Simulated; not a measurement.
Density of states of VPt$_{2}$ (Immm, a = 2.707 Å, b = 3.784 Å, c = 8.300 Å, α = 90.00°, β = 90.00°, γ = 90.00°), in states per eV and primitive cell, averaged over bins of 0.3 eV. The calculation used an electronic-structure code, DFT PBEsol, scalar-relativistic, plane waves, PAW.

Cutoff 420 eV; k points 18×18×18 on the computed 3-atom cell (Γ-centred); Gaussian smearing, width 0.10 eV; no spin polarisation.

The cell is relaxed at this level. The states (both spins) are summed by tetrahedra on a 27×27×27 mesh at the self-consistent density. Energies are bin centres; the table starts no lower than −8 eV and ends at 6 eV, or lower where the solved bands end.

It is a metal at this level.

```
E − E_F (eV) total Pt 5d V 3d Pt 6s V 4s
       -7.90   0.49   0.06  0.01   0.34  0.07
       -7.60   0.61   0.11  0.02   0.40  0.06
       -7.30   0.73   0.20  0.03   0.41  0.06
       -7.00   1.24   0.56  0.09   0.50  0.08
       -6.70   2.35   1.49  0.18   0.56  0.09
       -6.40   2.92   2.05  0.21   0.52  0.11
       -6.10   3.70   2.90  0.29   0.35  0.13
       -5.80   4.90   4.01  0.35   0.27  0.21
       -5.50   4.25   3.57  0.30   0.18  0.14
       -5.20   3.73   3.22  0.26   0.12  0.08
       -4.90   3.26   2.87  0.20   0.08  0.06
       -4.60   2.84   2.49  0.19   0.06  0.05
       -4.30   3.28   2.77  0.27   0.09  0.08
       -4.00   3.24   2.74  0.21   0.13  0.09
       -3.70   3.82   3.15  0.35   0.10  0.12
       -3.40   4.64   3.76  0.53   0.11  0.11
       -3.10   4.38   3.50  0.56   0.12  0.10
       -2.80   3.48   2.70  0.48   0.14  0.07
       -2.50   3.57   2.58  0.59   0.26  0.04
       -2.20   3.26   2.51  0.48   0.14  0.04
       -1.90   2.68   1.92  0.49   0.14  0.04
       -1.60   3.00   1.94  0.77   0.13  0.04
       -1.30   4.86   3.01  1.37   0.25  0.06
       -1.00   3.75   1.97  1.34   0.17  0.07
       -0.70   2.95   1.53  1.08   0.12  0.06
       -0.40   2.28   0.77  1.21   0.07  0.06
       -0.10   2.11   0.67  1.24   0.05  0.05
        0.20   2.03   0.58  1.28   0.04  0.05
        0.50   2.35   0.63  1.54   0.04  0.05
        0.80   2.52   0.64  1.73   0.04  0.04
        1.10   5.17   1.22  3.75   0.07  0.06
        1.40   5.71   1.25  4.20   0.08  0.09
        1.70   4.04   0.83  2.96   0.10  0.07
        2.00   1.87   0.35  1.21   0.15  0.07
        2.30   1.39   0.26  0.71   0.22  0.08
        2.60   1.10   0.19  0.45   0.21  0.08
        2.90   0.95   0.15  0.32   0.19  0.08
        3.20   0.81   0.12  0.24   0.18  0.08
        3.50   0.98   0.11  0.27   0.21  0.11
        3.80   0.94   0.10  0.22   0.21  0.12
        4.10   0.87   0.08  0.17   0.21  0.10
        4.40   0.81   0.07  0.13   0.20  0.09
        4.70   0.76   0.06  0.10   0.19  0.08
        5.00   0.70   0.05  0.08   0.17  0.07
        5.30   0.66   0.04  0.06   0.16  0.07
        5.60   0.61   0.03  0.05   0.16  0.06
```

The columns after the total are the Löwdin projections on the occupied valence shells of the potentials. The rest of the total lies in shells that are empty in the free atom, which aren't projected, and between the atoms.

Spin-orbit coupling is left out, which matters for the bands of heavy elements.

A ferromagnetic start lost its moments in a first run, so spin was left out; other magnetic orders weren't tried.

Cost: 1 run of about 2.9 core-minutes, on Arm Neoverse V2 (shared hosts).